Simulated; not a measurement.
CrN: the effect of fixed moment

CrN:

```
Cr N
1.0
     2.93230    0.00000    0.00000
     0.00000    2.93230    0.00000
     0.00000    0.00000    4.13465
Cr N
2 2
Direct
  0.50000 0.00000 0.26988
  0.00000 0.50000 0.73012
  0.00000 0.50000 0.23500
  0.50000 0.00000 0.76501
```

The cell is a database's computed one.

Alike in all runs:

| Item | Value |
| --- | --- |
| Program | unnamed code |
| Task | single point |
| Functional | PBEsol |
| Potentials or basis | built-in PAW |
| Cutoff | 420 eV (not typed: the program's choice for these potentials) |
| k mesh | 8 × 8 × 6 |
| Occupations | fermi-dirac, width 0.05 eV |

Problem. One run gave: energy over the lowest run 1796.1 meV/atom; pressure 49.2 GPa; largest force 1.40 eV/Å. Which fixed moment did it use?
A. 4.5
B. 9
C. 3
D. 0
E. 6

Solution. B.

```tsv
fixed moment	spin	starting moments	energy over the lowest run (meV/atom)	pressure (GPa)	largest force (eV/Å)
0	collinear spin, program default start	-	100.5	-30.6	0.71
1.5	collinear spin, ferromagnetic start	[0.75, 0.75, 0.0, 0.0] μB	75.1	-28.9	0.55
3	collinear spin, ferromagnetic start	[1.5, 1.5, 0.0, 0.0] μB	21.3	-23.6	0.38
4.5	collinear spin, ferromagnetic start	[2.25, 2.25, 0.0, 0.0] μB	0.0	-13.7	0.31
6	collinear spin, ferromagnetic start	[3.0, 3.0, 0.0, 0.0] μB	113.7	2.6	1.25
7.5	collinear spin, ferromagnetic start	[3.75, 3.75, 0.0, 0.0] μB	806.1	22.4	1.75
9	collinear spin, ferromagnetic start	[4.5, 4.5, 0.0, 0.0] μB	1796.1	49.2	1.40
12	collinear spin, ferromagnetic start	[6.0, 6.0, 0.0, 0.0] μB	4301.2	112.6	1.14
```

Caveats: the total moment is fixed, so each spin has its own Fermi level; the PAW data sets come from PBE, with cores solved anew for the run's functional, which leaves a small shift of forces and pressure; the thresholds are loose for stress; the pressure on the cell as given is tens of GPa (some runs); forces of over 1 eV/Å show positions far from the minimum, so gaps and moduli don't describe the material at rest (some runs).

Time and hardware: 8 timed runs behind this (PBEsol single point; inputs of 4 atoms) took 2.4 to 4.8 s of wall time each (median 3.5 s), on 2 threads of Intel Xeon Platinum 8259CL (Skylake/Cascade Lake). Launch command: `dft run input.yaml --threads 2 --pin off --max-ram 5632MiB --backend cpu --events-out ev --progress --plain --runs-dir out`. The hosts were shared with other jobs. The program was a development build.
